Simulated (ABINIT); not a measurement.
# SnS2 (P6_3mc) in ABINIT: settings compared

One crystal, SnS2, is run at these levels: LDA, PBEsol, TB-mBJ; tasks: band structure.

Program: ABINIT 10.8.3 (patched build). These are calculated values, not measurements. Logs are shortened: lines on timing, memory, paths and dates and some standing lists are left out, and cuts for length are marked. The log counts tension as positive stress, the text compression.

### 1 The crystal as given

Symmetry: P6_3mc, No. 186, hexagonal system. Conventional cell: a = 3.676 Å, b = 3.676 Å, c = 12.339 Å, α = 90.00°, β = 90.00°, γ = 120.00°. Sn (site symmetry 3m) is surrounded by 6 S at 2.58 Å. Around S (site symmetry 3m) lie 3 Sn at 2.58 Å. Around S (site symmetry 3m) lie 3 Sn at 2.58 Å.

Measurements of this composition are mostly on another form, of space group No. 164.

### 2 Band structure, LDA

File run.abi:

```
# Datasets: ground state, then fixed potential
ndtset 2

# Pseudopotentials
pp_dirpath "./"
pseudos "Sn.LDA_PW-JTH.xml, S.LDA_PW-JTH.xml"

# Structure
acell 3*1.0
rprim
     6.9463438802     0.0000000000     0.0000000000
    -3.4731719400     6.0157102636     0.0000000000
     0.0000000000     0.0000000000    23.3172335576
ntypat 2
znucl 50 16
natom 6
typat 1 1 2 2 2 2
xred
     0.6666666667     0.3333333333     0.1250100700
     0.3333333333     0.6666666667     0.6250100700
     0.0000000000     0.0000000000     0.5065878100
     0.0000000000     0.0000000000     0.0065878100
     0.3333333333     0.6666666667     0.2434041200
     0.6666666667     0.3333333333     0.7434041200

# Plane-wave basis
ecut 22.0
pawecutdg 44.0

# Exchange and correlation
ixc 7

# Bands and occupations
occopt 3
tsmear 0.00183747

# SCF cycle
nstep 100

# Output
iomode 3
prtwf 0
prteig 0
prtebands 0
enunit 1
prtden1 1
prtvha1 1
prtvclmb1 1
prtpot1 1

# Dataset 1
kptopt1 1
ngkpt1 8 8 3
nshiftk1 1
shiftk1 0.0 0.0 0.0
nband1 32
tolvrs1 1.0e-9

# Dataset 2: bands along G-M-K-G-A-L-H-A
iscf2 -2
getden2 1
nband2 38
nbdbuf2 4
tolwfr2 1.0e-11
kptopt2 -7
ndivsm2 8
prteig2 1
kptbounds2
     0.0000000000     0.0000000000     0.0000000000
     0.5000000000     0.0000000000     0.0000000000
     0.3333333333     0.3333333333     0.0000000000
     0.0000000000     0.0000000000     0.0000000000
     0.0000000000     0.0000000000     0.5000000000
     0.5000000000     0.0000000000     0.5000000000
     0.3333333333     0.3333333333     0.5000000000
     0.0000000000     0.0000000000     0.5000000000
```

Potentials or basis: JTH PAW LDA v2.0.

Started as:

```
$ abinit run.abi > log 2>&1
```

run.abo:

```text
.Version 10.8.3 of ABINIT
 DATASET    1 : space group P6_3 m c (#186); Bravais hP (primitive hexag.)
================================================================================
 Values of the parameters that define the memory need for DATASET  1.
     intxc =       0    ionmov =       0      iscf =      17    lmnmax =      18
     lnmax =       6     mgfft =     100  mpssoang =       3    mqgrid =    6963
     natom =       6  nloc_mem =       2    nspden =       1   nspinor =       1
    nsppol =       1      nsym =      12    n1xccc =       1    ntypat =       2
    occopt =       3   xclevel =       1
       mpw =        4837          nfft =       90000          nkpt =          20
 PAW method is used; the additional fine FFT grid is defined by:
   mgfftf=       144    nfftf =    291600
================================================================================
================================================================================

 DATASET    2 : space group P6_3 m c (#186); Bravais hP (primitive hexag.)
================================================================================
 Values of the parameters that define the memory need for DATASET  2.
     intxc =       0    ionmov =       0      iscf =      -2    lmnmax =      18
     lnmax =       6     mgfft =     100  mpssoang =       3    mqgrid =    6963
     natom =       6  nloc_mem =       2    nspden =       1   nspinor =       1
    nsppol =       1      nsym =      12    n1xccc =       1    ntypat =       2
    occopt =       3   xclevel =       1
       mpw =        4855          nfft =       90000          nkpt =         179
 PAW method is used; the additional fine FFT grid is defined by:
   mgfftf=       144    nfftf =    291600
================================================================================
================================================================================

--------------------------------------------------------------------------------
------------- Echo of variables that govern the present computation ------------
--------------------------------------------------------------------------------
 -outvars: echo values of preprocessed input variables --------
            acell      1.0000000000E+00  1.0000000000E+00  1.0000000000E+00 Bohr
              amu      1.18710000E+02  3.20660000E+01
             ecut      2.20000000E+01 Hartree
           enunit           1
           getden1          0
           getden2          1
             iscf1         17
             iscf2         -2
                       outvar_i_n : Printing only first  50 k-points.
              ixc           7
           jdtset        1    2
                       outvar_i_n : Printing only first  50 k-points.
           kptopt1          1
           kptopt2         -7
         kptrlatt        8    0    0      0    8    0      0    0    3
          kptrlen1     5.55707510E+01
          kptrlen2     3.00000000E+01
            natom           6
            nband1         32
            nband2         38
           nbdbuf1          0
           nbdbuf2          4
           ndtset           2
           ndivsm1          0
           ndivsm2          8
            ngfft          30      30     100
          ngfftdg          45      45     144
             nkpt1         20
             nkpt2        179
            nstep         100
             nsym          12
           ntypat           2
           occopt           3
        pawecutdg      4.40000000E+01 Hartree
        prtebands           0
           prteig1          0
           prteig2          1
           prtpot1          1
           prtpot2          0
         prtvclmb1          1
         prtvclmb2          0
           prtvha1          1
           prtvha2          0
            prtwf           0
            rprim      6.9463438802E+00  0.0000000000E+00  0.0000000000E+00
                      -3.4731719400E+00  6.0157102636E+00  0.0000000000E+00
                       0.0000000000E+00  0.0000000000E+00  2.3317233558E+01
[... 2627 lines left out ...]
 -2.9873E-01 -2.9873E-01 -5.3077E-02 -5.3077E-02  9.8478E-02  9.8478E-02
  1.0888E-01  1.0888E-01  1.0888E-01  1.0888E-01  1.2460E-01  1.2460E-01
  1.2460E-01  1.2460E-01  2.1754E-01  2.1754E-01  2.6056E-01  2.6056E-01
  3.2180E-01  3.2180E-01  3.2180E-01  3.2180E-01  4.4705E-01  4.4721E-01
  4.6911E-01  4.6987E-01

--- !ResultsGS
iteration_state: {dtset: 2, }
comment   : Summary of ground state results
lattice_vectors:
- [  6.9463439,   0.0000000,   0.0000000, ]
- [ -3.4731719,   6.0157103,   0.0000000, ]
- [  0.0000000,   0.0000000,  23.3172336, ]
lattice_lengths: [   6.94634,    6.94634,   23.31723, ]
lattice_angles: [ 90.000,  90.000, 120.000, ] # degrees, (23, 13, 12)
lattice_volume:   9.7436172E+02
convergence: {deltae:  0.000E+00, res2:  0.000E+00, residm:  9.997E-12, diffor:  0.000E+00, }
etotal    :  -1.81291517E+02
entropy   :   0.00000000E+00
fermie    :   1.55213282E-01
cartesian_stress_tensor: null
pressure_GPa: null
xred      :
- [  6.6667E-01,   3.3333E-01,   1.2501E-01, Sn]
- [  3.3333E-01,   6.6667E-01,   6.2501E-01, Sn]
- [  3.7007E-17,   1.8504E-17,   5.0659E-01,  S]
- [  3.7007E-17,   1.8504E-17,   6.5878E-03,  S]
- [  3.3333E-01,   6.6667E-01,   2.4340E-01,  S]
- [  6.6667E-01,   3.3333E-01,   7.4340E-01,  S]
cartesian_forces: null
force_length_stats: {min: null, max: null, mean: null, }
...

 Integrated electronic density in atomic spheres:
 ------------------------------------------------
 Atom  Sphere_radius  Integrated_density
    1        2.51086         11.93051434
    2        2.51086         11.93051434
    3        1.90380          3.55267219
    4        1.90380          3.55267219
    5        1.90380          3.55295149
    6        1.90380          3.55295149

================================================================================

 ----iterations are completed or convergence reached----

 Mean square residual over all n,k,spin=   59.226E-13; max=  99.969E-13
 reduced coordinates (array xred) for    6 atoms
       0.666666666667      0.333333333333      0.125010070000
       0.333333333333      0.666666666667      0.625010070000
       0.000000000000      0.000000000000      0.506587810000
       0.000000000000      0.000000000000      0.006587810000
       0.333333333333      0.666666666667      0.243404120000
       0.666666666667      0.333333333333      0.743404120000

 cartesian coordinates (angstrom) at end:
    1      1.83792343901945     1.06112559224425     1.54249282966423
    2      0.00000000003528     2.12225118448851     7.71196713547109
    3      0.00000000000000     0.00000000000000     6.25076095485994
    4      0.00000000000000     0.00000000000000     0.08128664905308
    5      0.00000000003528     2.12225118448851     3.00335092853506
    6      1.83792343901945     1.06112559224425     9.17282523434192
 length scales=  1.000000000000  1.000000000000  1.000000000000 bohr
              =  0.529177210544  0.529177210544  0.529177210544 angstroms
 Eigenvalues (   eV  ) for nkpt= 179  k points:
 kpt#   1, nband= 38, wtk=  1.00000, kpt=  0.0000  0.0000  0.0000 (reduced coord)
 -17.16597  -17.16597  -17.16597  -17.16597  -17.12681  -17.12671  -17.09996  -17.09996
 -17.09996  -17.09996  -10.01102   -9.91455   -8.23863   -8.02087   -1.76831   -1.04479
   1.98322    2.93385    2.93385    2.99702    2.99702    3.35002    3.35002    3.42568
   3.42568    3.49391    5.30795    6.33462    7.05113    7.13069    8.71808    8.71808
   8.79483    8.79483   12.09894   12.48125   12.53875   12.69566
 kpt#   2, nband= 38, wtk=  1.00000, kpt=  0.0161  0.0000  0.0000 (reduced coord)
 -17.16612  -17.16612  -17.16581  -17.16580  -17.12669  -17.12659  -17.10008  -17.10008
 -17.09996  -17.09996  -10.00812   -9.91167   -8.23640   -8.01877   -1.76789   -1.04701
   1.98451    2.91142    2.92250    2.96374    2.98621    3.33824    3.35461    3.41495
   3.43083    3.49437    5.33103    6.34185    7.07000    7.14966    8.71901    8.72498
   8.78484    8.80197   12.11262   12.39373   12.58274   12.72488
 kpt#   3, nband= 38, wtk=  1.00000, kpt=  0.0323  0.0000  0.0000 (reduced coord)
 -17.16657  -17.16657  -17.16533  -17.16532  -17.12634  -17.12624  -17.10041  -17.10041
 -17.09994  -17.09994   -9.99942   -9.90300   -8.22973   -8.01248   -1.76670   -1.05377
   1.98816    2.84459    2.87261    2.89032    2.95546    3.30349    3.36670    3.38035
   3.44462    3.49551    5.39676    6.36213    7.12484    7.20478    8.72274    8.74545
[... 1043 lines left out ...]
   3.40550    3.40550    5.96901    5.96901    7.16295    7.16295    8.73838    8.73838
   8.78440    8.78440   12.12678   12.13379   12.71594   12.75440
 kpt# 178, nband= 38, wtk=  1.00000, kpt=  0.0093  0.0093  0.5000 (reduced coord)
 -17.16611  -17.16611  -17.16581  -17.16581  -17.12665  -17.12665  -17.10007  -17.10007
 -17.09996  -17.09996   -9.96217   -9.96217   -8.12675   -8.12675   -1.44485   -1.44485
   2.66707    2.66707    2.95042    2.95042    2.95210    2.95210    3.37981    3.37981
   3.39511    3.39511    5.93228    5.93228    7.10890    7.10890    8.75183    8.75183
   8.76355    8.76355   12.15704   12.16858   12.76120   12.77680
 kpt# 179, nband= 38, wtk=  1.00000, kpt=  0.0000  0.0000  0.5000 (reduced coord)
 -17.16596  -17.16596  -17.16596  -17.16596  -17.12676  -17.12676  -17.09996  -17.09996
 -17.09996  -17.09996   -9.96503   -9.96503   -8.12889   -8.12889   -1.44431   -1.44431
   2.67971    2.67971    2.96273    2.96273    2.96273    2.96273    3.39053    3.39053
   3.39053    3.39053    5.91948    5.91948    7.09033    7.09033    8.75663    8.75663
   8.75663    8.75663   12.16472   12.16914   12.76518   12.78570

== END DATASET(S) ==============================================================
================================================================================

 -outvars: echo values of variables after computation  --------
            acell      1.0000000000E+00  1.0000000000E+00  1.0000000000E+00 Bohr
           etotal1    -1.8129151697E+02
            fcart1     2.9072616504E-29 -1.6785082966E-29  2.8607492360E-05
                       2.9072616504E-29 -1.6785082966E-29  2.8607492360E-05
                       6.7836105177E-29  3.1891657634E-28  1.2146118688E-03
                       6.7836105177E-29 -3.9165193586E-29  1.2146118688E-03
                      -1.4536308252E-28  8.3925414828E-29 -1.2432193612E-03
                      -4.8454360841E-29 -3.3010663165E-28 -1.2432193612E-03
            rprim      6.9463438802E+00  0.0000000000E+00  0.0000000000E+00
                      -3.4731719400E+00  6.0157102636E+00  0.0000000000E+00
                       0.0000000000E+00  0.0000000000E+00  2.3317233558E+01
           strten1     8.4348812412E-05  8.4348812497E-05  5.5707387258E-05
                       0.0000000000E+00  0.0000000000E+00 -5.6606037962E-14
           xangst      1.8379234390E+00  1.0611255922E+00  1.5424928297E+00
                       3.5278023935E-11  2.1222511845E+00  7.7119671355E+00
                       1.0202524597E-16  5.8904303226E-17  6.2507609549E+00
                       1.0202524597E-16  5.8904303226E-17  8.1286649053E-02
                       3.5278023935E-11  2.1222511845E+00  3.0033509285E+00
                       1.8379234390E+00  1.0611255922E+00  9.1728252343E+00
             xred      6.6666666667E-01  3.3333333333E-01  1.2501007000E-01
                       3.3333333333E-01  6.6666666667E-01  6.2501007000E-01
                       3.7007434154E-17  1.8503717077E-17  5.0658781000E-01
                       3.7007434154E-17  1.8503717077E-17  6.5878100000E-03
                       3.3333333333E-01  6.6666666667E-01  2.4340412000E-01
                       6.6666666667E-01  3.3333333333E-01  7.4340412000E-01
 Calculation completed.
```

Wall time 19 min (1 thread of Arm Neoverse V1, shared host); peak memory 0.66 GiB.

Results:

| Quantity | Value |
| --- | --- |
| Free energy | -4933.1935 eV |
| Pressure | -2.2 GPa |
| Largest force | 0.064 eV/Å |
| Band gap on the k mesh | 1.21 eV, indirect (least direct gap 1.43 eV) |
| Band gap along the path | 1.21 eV, indirect (least direct gap 1.43 eV) |
| Valence electrons inside the program's atomic spheres | Sn 11.93; S 3.55 |

Forces on the atoms (eV/Å):
```
Sn   0.000  0.000  0.001
Sn   0.000  0.000  0.001
S    0.000  0.000  0.062
S    0.000  0.000  0.062
S    0.000  0.000 -0.064
S    0.000  0.000 -0.064
```

Levels at the corners of the path, in eV from the valence-band top:
```
point  band 24  band 25  band 26  band 27  band 28  band 29
    Γ    -0.14    -0.14    -0.07     1.74     2.77     3.48
    M    -0.42    -0.30    -0.22     1.21     1.51     4.38
    K    -0.73    -0.73    -0.33     2.58     2.58     5.44
    Γ    -0.14    -0.14    -0.07     1.74     2.77     3.48
    A    -0.18    -0.18    -0.18     2.35     2.35     3.52
    L    -0.61    -0.32    -0.32     1.44     1.44     4.48
    H    -0.69    -0.69    -0.69     2.51     2.51     5.99
    A    -0.18    -0.18    -0.18     2.35     2.35     3.52
```

Caveat: spin-orbit coupling is left out, which moves the levels of the heavy elements.

(Continued in part 2 of 2.)
